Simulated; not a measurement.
**A point defect in ZrO2**

Method: DFT PBEsol, scalar-relativistic, plane waves, PAW. Run with 420 eV cutoff, 2×2×2 k-mesh, shifted by half a step, Gaussian smearing of 0.01 eV, collinear spin in charge 0 alone.

Host crystal, relaxed:

```cif
data_structure
_symmetry_space_group_name_H-M 'P 1'
_symmetry_Int_Tables_number 1
_cell_length_a 5.1282
_cell_length_b 5.2113
_cell_length_c 5.2954
_cell_angle_alpha 90.000
_cell_angle_beta 99.616
_cell_angle_gamma 90.000
_cell_volume 139.53
loop_
_atom_site_label
_atom_site_type_symbol
_atom_site_fract_x
_atom_site_fract_y
_atom_site_fract_z
_atom_site_occupancy
Zr1 Zr 0.72281 0.95676 0.79061 1
Zr2 Zr 0.72281 0.54324 0.29061 1
Zr3 Zr 0.27719 0.45676 0.70939 1
Zr4 Zr 0.27719 0.04324 0.20939 1
O1 O 0.07003 0.16343 0.84124 1
O2 O 0.07003 0.33657 0.34124 1
O3 O 0.55139 0.25773 0.02034 1
O4 O 0.44861 0.75773 0.47966 1
O5 O 0.55139 0.24227 0.52034 1
O6 O 0.44861 0.74227 0.97966 1
O7 O 0.92997 0.66343 0.65876 1
O8 O 0.92997 0.83657 0.15876 1
```

Supercell of 48 atoms, rows in host cell vectors: 1 -1 1; -1 -1 -1; 1 1 -1. Atoms relax at the host's cell, keeping the symmetry that the supercell leaves at the site. The cell is small, so energies carry finite-size errors of tenths of an eV. The host's Kohn–Sham gap is 3.59 eV. Atoms are taken from and returned to the elements' standard states. Charged cells are corrected for image charges with the computed static dielectric tensor (mean 20.5) and aligned with the host's potential at far atoms (alignment terms reach 0.09 eV). No band-filling term is added, and the Fermi level counts from the host's valence band top.

Starting moments were lost in some runs.

The defect is an interstitial at (0.000, 0.000, 0.500) of the host cell.

| charge | E_f at the valence band top (eV) | over the neutral state (eV) | moment (μB) | largest move (Å) | atoms near the site |
| --- | --- | --- | --- | --- | --- |
| +1 | -2.87 | -3.59 | 0.00 | 0.20 | 4 O at 1.92 Å, 2 Zr at 2.48 Å |
| 0 | 0.72 | 0.00 | 0.00 | 0.20 | 2 O at 1.91 Å, 2 O at 1.93 Å, 2 Zr at 2.48 Å |

Among the charges computed the stable one is +1 at the valence band top and stays so across the gap. In charge 0 the extra carrier would gain by moving to a band edge of the host, so it isn't bound in the gap. In charge 0 the cell has partly filled bands: a level of the defect may be part filled, the carrier may sit in the host's bands, or levels may cross between the k points, so transitions that involve it are doubtful. Other sites of the defect weren't tried.

(1) Which element is it? Judge by the nearest distance in charge 0 and covalent radii.
A. V
B. N
C. B
D. Li
E. H

Results:

(1) D. The nearest neighbour is O at 1.91 Å, and the summed covalent radii with O are 1.50 Å for B, 0.97 Å for H, 1.94 Å for Li, 1.37 Å for N, 2.19 Å for V, so Li fits best. Bonds can miss such sums by a tenth of an ångström or more.

Cost: 6 of the runs behind this needed 1.2 s to 4.6 min of wall time each (median 8.4 s), on 1 to 4 threads of Arm Neoverse V2 or virtual AMD Turin (Zen 5), where recorded. Of these: PBEsol single point (48 atoms), 12 s on 4 threads; PBEsol relaxation (2 runs, 49 atoms), 53 s to 4.6 min each on 4 threads. Launch command of the longest: `dft run input.yaml --threads 4 --pin off --max-ram 10240MiB --backend cpu --events-out ev --progress --plain --runs-dir out`. Each time covers all that its run computed. Some machines were shared, so the times are rough. The program was a development build.
